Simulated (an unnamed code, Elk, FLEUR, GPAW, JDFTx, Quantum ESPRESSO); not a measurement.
**Pb: programs and potentials compared**

```xyz
1
Lattice="0.0000 2.4750 2.4750 2.4750 0.0000 2.4750 2.4750 2.4750 0.0000" Properties=species:S:1:pos:R:3 pbc="T T T"
Pb    0.0000    0.0000    0.0000
```

Alike in all runs: task equation of state; functional LDA; k mesh 9 × 9 × 9; occupations fermi-dirac, width 0.05 eV; no spin polarisation; no spin-orbit coupling. LDA stands for any of its common fits.

| program and potentials | plane-wave cutoff (eV) | notes | equilibrium volume (Å³/atom) | bulk modulus (GPa) |
| --- | --- | --- | --- | --- |
| unnamed code, all-electron LAPW, scalar-relativistic | - | - | 29.00 | 54.5 |
| GPAW, PAW data sets generated for this functional | 600 | - | 28.86 | 55.4 |
| Quantum ESPRESSO, PseudoDojo 0.4.1 SR LDA stringent | 980 | - | 28.98 | 54.3 |
| Elk, all-electron APW+lo, large basis | - | - | ? | ? |
| Quantum ESPRESSO, GBRV 1.5 LDA | 612 | - | 28.92 | 55.3 |
| FLEUR, all-electron, FLAPW | - | - | 28.98 | 53.3 |
| JDFTx, PseudoDojo-SR-LDA-0.4.1-standard | 762 | - | 28.98 | 54.6 |
| Quantum ESPRESSO, PseudoDojo 0.4.1 SR LDA standard | 762 | - | 28.99 | 54.5 |

Question: Estimate from the other rows what the run with Elk, all-electron APW+lo, large basis gave.

Answer: Equilibrium volume 29.02 Å³/atom; bulk modulus 54.6 GPa. The other rows, which needn't bracket it: equilibrium volume 28.86 to 29.00; bulk modulus 53.3 to 55.4.

Wall times, where recorded: LDA equation of state in the unnamed code, 23 s on one thread. Each time covers all that its run computed. The hosts were shared, and the unnamed code was a development build. Quantum ESPRESSO was version 7.5.
